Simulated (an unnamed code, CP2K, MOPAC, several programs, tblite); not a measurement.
# ZrO₂ (P2_1/c) from semi-empirical methods to plane-wave DFT

ZrO₂ (started from an entry of an open crystallographic database), relaxed with r2SCAN in the unnamed code, was computed with several methods. Space group P2_1/c (No. 14), monoclinic; conventional cell a = 5.154 Å, b = 5.226 Å, c = 5.331 Å, β = 99.4°, 11.80 Å³ an atom. Around Zr lie 7 O at 2.05–2.27 Å; around O lie 4 Zr at 2.15–2.27 Å; around O lie 3 Zr at 2.05–2.16 Å. Calculated for a static, non-magnetic cell.

```cif
data_structure
_symmetry_space_group_name_H-M 'P 1'
_symmetry_Int_Tables_number 1
_cell_length_a 5.1536
_cell_length_b 5.2262
_cell_length_c 5.3306
_cell_angle_alpha 90.000
_cell_angle_beta 99.401
_cell_angle_gamma 90.000
_cell_volume 141.64
loop_
_atom_site_label
_atom_site_type_symbol
_atom_site_fract_x
_atom_site_fract_y
_atom_site_fract_z
_atom_site_occupancy
Zr1 Zr 0.27615 0.04212 0.20975 1
Zr2 Zr 0.72385 0.54212 0.29025 1
Zr3 Zr 0.72385 0.95788 0.79025 1
Zr4 Zr 0.27615 0.45788 0.70975 1
O1 O 0.44963 0.75730 0.47787 1
O2 O 0.55037 0.25730 0.02213 1
O3 O 0.55037 0.24270 0.52213 1
O4 O 0.44963 0.74270 0.97787 1
O5 O 0.06898 0.33310 0.34445 1
O6 O 0.93102 0.83310 0.15555 1
O7 O 0.93102 0.66690 0.65555 1
O8 O 0.06898 0.16690 0.84445 1
```

Gaps and times are for a single point on this cell; volume and bulk modulus come from each method's own relaxation or energy curve at fixed shape, which is too stiff where a cell has free coordinates or axes. Times are rough, from shared hosts (Arm Neoverse N1), and each method has its own mesh and cell size. A double dagger marks a value from a curve with shape and coordinates held. A star marks a curve whose lowest point is an end point. PM6 (MOPAC), PM7 (MOPAC), GFN1-xTB (tblite) treat a cluster of cells at its zone centre, which samples few k points: where these miss a band edge, the gap comes out too large for that reason alone. Gaps from k meshes are read at a limited set of points (mesh, symmetry points, PBE's band edges), so each method's own least gap may be somewhat smaller. xTB and the PM methods were fitted mostly to molecules, and can miss a solid's gap by electronvolts. Minimal bases can be far off for gaps. d marks a direct gap, i an indirect one (no mark: not told apart), a dash a value that wasn't computed or didn't pass its checks.

```csv
method,kind,gap (eV),own volume (Å³/atom),bulk modulus (GPa),atoms computed,processor time
light PBE (260 eV and a coarse mesh),light plane-wave,3.67 i,–,–,12,6.8 s
GFN1-xTB (tblite),tight binding,1.86,12.88*‡,87*‡,96,–
PM7 (MOPAC),semi-empirical,10.23,12.12‡,256‡,96,–
PM6 (MOPAC),semi-empirical,5.17,–,–,96,–
PBE/SZV (CP2K),small basis,2.90 i,12.14‡,233‡,12,–
PBE,semilocal,3.66 i,12.02,222‡,12,99 s
r2SCAN,semilocal,4.15 i,11.80,241‡,12,3.6 min
PBE/DZVP (CP2K),small basis,3.58 i,11.98‡,225‡,12,–
```

Against r2SCAN (4.15 eV) and with closed or daggered gaps left aside, the nearest gap at the points sampled is that of light PBE (260 eV and a coarse mesh) (-0.48 eV) and the farthest that of PM7 (MOPAC) (+6.08 eV). r2SCAN is only a yardstick of convenience: semilocal gaps usually lie below measured ones, which GLLB-SC and hybrids aim to mend.

Volumes against r2SCAN's: PBE +1.8 %.

Runs without a result: GFN2-xTB (tblite) (single point), GLLB-SC (GPAW) (single point, out of time).
